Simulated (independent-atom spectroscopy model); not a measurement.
Calculated for a thin film: kinematic factor at the mean atomic weight, Rutherford cross section in the laboratory frame with L'Ecuyer screening, area = atoms × cross section. Energy loss, isotope splitting and nuclear resonances are left out, resolution is ideal, and atoms about as light as the ion give no peak. Conditions: 2 MeV ⁴He ions, scattering angle 170°.

Problem. Which composition gives this spectrum?

```csv
energy (keV),relative intensity
725,15.7
1344,18.2
1617,100.0
```

In this model the signal per atom, relative to the largest, is 0.0523 for the peak at 725, 0.363 for the peak at 1344, 1.00 for the peak at 1617.

A. CaAs₂O₆
B. Ca₂As₂O₇
C. Ca₂As₂O₅
D. Ca₄As₂O

Solution. A. Assignments: 725 O, 1344 Ca, 1617 As. Intensity over signal per atom gives O 15.7/0.0523 ≈ 300, Ca 18.2/0.363 ≈ 50, As 100.0/1.00 ≈ 100, in the ratio 6 : 1 : 2.
